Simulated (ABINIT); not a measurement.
BiClO:

```
Bi Cl O
1.0
     3.88551    0.00000    0.00000
     0.00000    3.88551    0.00000
     0.00000    0.00000    7.34890
Bi Cl O
2 2 2
Cartesian
  0.0000 1.9428 4.9308
  1.9428 0.0000 2.4181
  1.9428 0.0000 6.2671
  0.0000 1.9428 1.0818
  1.9428 1.9428 3.6745
  0.0000 0.0000 3.6745
```

| Property | Result |
| --- | --- |
| Program | ABINIT 10.8.3 (patched build) |
| Task | relaxation of cell and atoms |
| Functional | LDA |
| Potentials or basis | JTH PAW LDA v2.0 |
| Cutoff | 816 eV |
| k mesh | 5 × 5 × 3 |
| Occupations | fermi-dirac, width 0.05 eV |
| Spin | no spin polarisation |

At the start: pressure -3.3 GPa; volume 18.49 Å³/atom.

**Question.** How do energy, volume and symmetry change on relaxing?

**Answer.** Over 9 steps the energy falls by 7.6 meV/atom and the volume is 17.70 Å³/atom (-4.3 %); space group P4/nmm (No. 129, to 0.05 Å).

Step by step:
```tsv
step	energy change (eV)	largest force (eV/Å)	pressure (GPa)	volume (Å³)
1	0.0000	0.1337	-3.32	110.95
2	-0.0201	0.0729	-2.27	109.83
3	-0.0373	0.2571	-0.02	107.49
4	-0.0385	0.2183	-0.01	107.39
5	-0.0419	0.0641	-0.03	106.87
6	-0.0421	0.0667	-0.04	106.83
7	-0.0441	0.1075	0.02	105.68
8	-0.0453	0.0348	-0.05	106.20
9	-0.0453	0.0221	-0.02	106.18
```

Final structure:
```
Bi Cl O
1.0
     3.84767    0.00000    0.00000
     0.00000    3.84767    0.00000
     0.00000    0.00000    7.17240
Bi Cl O
2 2 2
Direct
  0.00000 0.50000 0.67452
  0.50000 0.00000 0.32548
  0.50000 0.00000 0.85462
  0.00000 0.50000 0.14538
  0.50000 0.50000 0.50000
  0.00000 0.00000 0.50000
```

The cell as given is a measured one (18.49 Å³/atom); LDA puts the equilibrium volume -4.3 % from it, thermal expansion not counted.

Cost: a run of the LDA cell relaxation behind this (6 atoms in its input) took 5.9 min of wall time on 4 MPI ranks of Intel Xeon 6975P-C (Granite Rapids). The command was `mpirun --bind-to none -np 4 abinit run.abi > log 2>&1`. The host was shared with other jobs.
